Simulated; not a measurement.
HgS:

```
CELL_PARAMETERS angstrom
0.00000 2.79076 2.79076
2.79076 0.00000 2.79076
2.79076 2.79076 0.00000
ATOMIC_POSITIONS crystal
Hg 0.00000 0.00000 0.00000
S 0.50000 0.50000 0.50000
```

Measurements of this composition are mostly on another form, of space group No. 152.

```yaml
Program: an electronic-structure code
Task: relaxation of cell and atoms
Functional: PBEsol
Dispersion: D3(BJ)
Potentials_or_basis: built-in PAW
Cutoff: "420 eV (not typed: the program's choice for these potentials)"
k_mesh: 8 × 8 × 8
Occupations: fermi-dirac, width 0.05 eV
Spin: no spin polarisation
```

At the start: volume 21.74 Å³/atom.

Task: How do energy, volume and symmetry change on relaxing?

Result: It ends after 6 steps and the volume is 19.56 Å³/atom (-10.0 %); space group Fm-3m (No. 225, to 0.05 Å).

Step by step:
```tsv
step	energy change (eV)	largest force (eV/Å)	volume (Å³)
1	0.0000	0.0000	43.47
2	-0.0889	0.0000	37.42
3	-0.1107	0.0000	39.53
4	-0.1119	0.0000	39.16
5	-0.1119	0.0000	39.13
6	-0.1111	0.0000	39.13
```

Final structure:
```xyz
2
Lattice="0.0000 2.6946 2.6946 2.6946 0.0000 2.6946 2.6946 2.6946 0.0000" Properties=species:S:1:pos:R:3 pbc="T T T"
Hg    0.0000    0.0000    0.0000
S     2.6946    2.6946    2.6946
```

Caveat: the plane-wave basis is chosen anew once the cell has moved, so the energies of steps on either side of that aren't comparable; the PAW data sets come from PBE, with cores solved anew for the run's functional, which leaves a small shift of forces and pressure.

Run time: the PBEsol+D3(BJ) cell relaxation behind this (2 atoms in its input) took 3.5 s of wall time on 2 threads of Arm Neoverse V1, with a peak memory of 0.31 GiB. The command was `dft run input.yaml --threads 2 --pin off --max-ram 5120MiB --backend cpu --events-out ev --progress --plain --runs-dir out`. The host was shared, and the program was a development build.
